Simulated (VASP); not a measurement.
Runs of VASP 6.6.1 on TlIO3. All rows change the cell; the cell of one of them follows. It takes space group R3m (No. 160, trigonal). The conventional cell has a = 6.312 Å, b = 6.312 Å, c = 7.502 Å, α = 90.00°, β = 90.00°, γ = 120.00°. Around Tl (site symmetry 3m) lie 3 O at 2.71 Å. Around I (site symmetry 3m) lie 3 O at 1.76 Å. O (site symmetry m) has 1 I at 1.76 Å as nearest neighbours. The cell comes from a database or a generator and needn't be the stable form of this composition.

| level | cell | gap on the mesh (eV) | pressure (GPa) | largest force (eV/Å) |
| --- | --- | --- | --- | --- |
| PBE | strained and moved within the space group | 2.04 | 15.9 | 6.43 |
| PBE | the database's cell and atoms | 2.76 | (a) | 0.85 |
| r2SCAN | functional r2SCAN, strained and moved within the space group | 2.94 | -7.4 | (b) |
| PBE | strained and moved within a subgroup | 0.98 | -11.9 | 5.07 |

Alike in all rows: task single point; potentials or basis VASP PAW PBE potentials, release 64 (Tl_d, I, O); no spin polarisation; k mesh 6 × 6 × 6; cutoff (eV) 520; smearing gaussian 0.02 eV.

Task: Fill in the values left out.

Result: (a) 3.9; (b) 2.44.

Caveats: spin-orbit coupling is left out, which as a rule narrows the gap of such compounds by several tenths of an eV; forces of over 1 eV/Å show positions far from the minimum, so gaps and moduli don't describe the material at rest (some runs); so large a pressure means that the cell lies far from this level's equilibrium, or that cutoff or potentials fall short (some runs); the PAW data sets were made with another functional, which shifts forces and pressure a little (some runs).

A k mesh can miss the band edges, and the runs leave out spin-orbit coupling on I, Tl.

Wall time of the runs with 5 atoms in the input: PBE single point (3 runs), 48 s to 2.1 min each; r2SCAN single point, 2.8 min. They ran on one MPI rank of Intel Xeon Platinum 8259CL (Skylake/Cascade Lake). Launch command: `mpirun -np 1 vasp_std > vasp.out`. Each time covers all that its run computed. The hosts were shared, so the times are rough.
